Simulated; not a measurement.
Structure: CaZrS3 (Pnma) from a database structure, at its r2SCAN minimum. Space group Pnma (No. 62), orthorhombic; a = 7.055 Å, b = 9.622 Å, c = 6.557 Å in the conventional setting, 22.25 Å³ an atom. Around Ca lie 6 S at 2.82–3.01 Å; around Zr lie 6 S at 2.55–2.57 Å; around S lie 2 Zr at 2.55–2.57 Å and 2 Ca at 2.86–3.01 Å; around S lie 2 Zr at 2.55 Å and 2 Ca at 2.82–2.83 Å.

4 runs of the program on this cell differ in the functional (and in the settings that go with it). Levels are in eV from each run's valence top; v1 is the last filled band, c1 the first empty one.

Run A, mean stress -0.5 GPa (compression positive):
```tsv
point	v4	v3	v2	v1	c1	c2
Γ	-0.43	-0.20	-0.15	0.00	2.69	2.75
X	-0.72	-0.72	-0.56	-0.56	3.65	3.65
S	-0.55	-0.55	-0.55	-0.55	3.85	3.85
Y	-0.46	-0.46	-0.43	-0.43	2.87	2.87
```

Run B, mean stress 0.0 GPa (compression positive):
```tsv
point	v4	v3	v2	v1	c1	c2
Γ	-0.39	-0.16	-0.12	0.00	1.55	1.60
X	-0.62	-0.62	-0.51	-0.51	2.43	2.43
S	-0.47	-0.47	-0.47	-0.47	2.61	2.61
Y	-0.41	-0.41	-0.39	-0.39	1.67	1.67
```

Run C, mean stress -0.5 GPa (compression positive):
```tsv
point	v4	v3	v2	v1	c1	c2
Γ	-0.42	-0.19	-0.14	0.00	2.01	2.08
X	-0.69	-0.69	-0.54	-0.54	2.95	2.95
S	-0.53	-0.53	-0.53	-0.53	3.15	3.15
Y	-0.44	-0.44	-0.42	-0.42	2.18	2.18
```

Run D, mean stress +0.5 GPa (compression positive):
```tsv
point	v4	v3	v2	v1	c1	c2
Γ	-0.38	-0.16	-0.12	0.00	1.23	1.28
X	-0.62	-0.62	-0.51	-0.51	2.11	2.11
S	-0.48	-0.48	-0.48	-0.48	2.26	2.26
Y	-0.40	-0.40	-0.39	-0.39	1.35	1.35
```

Problem. Match the runs to PBE, r2SCAN, HSE06, PBE0.

Solution. A is PBE0, B is r2SCAN, C is HSE06, D is PBE. In order of the gap: PBE 1.23, r2SCAN 1.55, HSE06 2.01, PBE0 2.69 eV. The stress vanishes for r2SCAN, which relaxed the cell.

(Simulation; spin polarisation is off.)

The stress of a hybrid is loosely converged in these runs.

The meshes of the hybrids are coarse, so their gaps aren't converged to the digits shown.

Wall times with 20 atoms in the input: PBE band structure, 14 s; PBE relaxation, 18 s; r2SCAN single point, 25 s; r2SCAN relaxation, 26 s; HSE06 single point, 92 s; PBE0 single point, 94 s. They ran on one NVIDIA H100 GPU, with 2 threads of AMD EPYC 7R13 (Zen 3). Each time covers all that its run computed. The hosts were shared, and the program was a development build.
